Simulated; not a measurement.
A first try at a convergence test of the k-point mesh of LiMg, space group Cmmm, using the program's Python interface.

Script `kconv_limg.py`:
```python
# -*- coding: utf-8 -*-
'''Convergence of LiMg with the k-point mesh.'''

import dft as az
from pymatgen.core import Lattice, Structure
from pymatgen.io.ase import AseAtomsAdaptor

pmg_structure = Structure(
    Lattice([[1.724618, -2.461949, 0.0], [1.724618, 2.461949, 0.0], [0.0, 0.0, 4.888413]]),
    ['Li', 'Mg'],
    [
        [0.0, 0.0, 0.0],
        [0.5, 0.5, 0.5],
    ],
)
limg = az.Crystal.from_ase(AseAtomsAdaptor.get_atoms(pmg_structure))

calculation = (
    limg.calculation()
    .functional('r2scan', dispersion='D4')
    .basis(500)
    .occupations('Methfessel-Paxton')
    .charge(1)
    .scf(max_iterations=80)
)

rows = []
for value in [0.8, 0.6, 0.5, 0.4, 0.33]:
    rep = calculation.kpoints(spacing=value).run(threads=1).report
    rows.append((value, rep['free_energy_ev'] / len(rep['lattice']['sites']), rep['n_iterations'], rep['n_kpoints']))

print('spacing (1/A)   F/atom (eV)    iterations      k-points')
for row in rows:
    print(f'{str(row[0]):>12s}  {row[1]:12.5f}  {row[2]:12d}  {row[3]:12d}')

# differences from the last row
for row in rows[:-1]:
    shift = 1000 * (row[1] - rows[-1][1])
    print(f'{row[0]}: {shift:+.2f} meV/atom' + ('  (within 2 meV)' if abs(shift) < 2 else ''))
```

```console
$ python kconv_limg.py
spacing (1/A)   F/atom (eV)    iterations      k-points
         0.8   -1067.62638             7             8
         0.6   -1067.41581             7            14
         0.5   -1067.54699             7            18
         0.4   -1067.49034             9            39
        0.33   -1067.52034             7            48
0.8: -106.05 meV/atom
0.6: +104.53 meV/atom
0.5: -26.65 meV/atom
0.4: +30.00 meV/atom
```

The script ran to its end, but the result can't be trusted. Why?

The fault: the net charge is wrong for this system. The correction:

```diff
--- before
+++ after
@@ -22,3 +22,2 @@
     .occupations('Methfessel-Paxton')
-    .charge(1)
     .scf(max_iterations=80)
```

The mended script runs so:

Output of `python kconv_limg.py`:
```text
spacing (1/A)   F/atom (eV)    iterations      k-points
         0.8   -1065.84272             5             8
         0.6   -1065.87019             6            14
         0.5   -1065.78937             6            18
         0.4   -1065.81961             6            39
        0.33   -1065.80909             6            48
0.8: -33.63 meV/atom
0.6: -61.10 meV/atom
0.5: +19.72 meV/atom
0.4: -10.52 meV/atom
```

Caveats:
- Dispersion corrections can be off by several per cent in the lattices of metals, and by several GPa in the pressure at a fixed cell.
- This cell is a computed structure, which may not be the phase found in nature.
- Shifts are counted from the finest mesh, which is itself no proven limit.
- Timing: 6.7 s on 1 thread of Intel(R) Xeon(R) Processor @ 2.30GHz, on a shared host, peak memory 0.6 GiB.
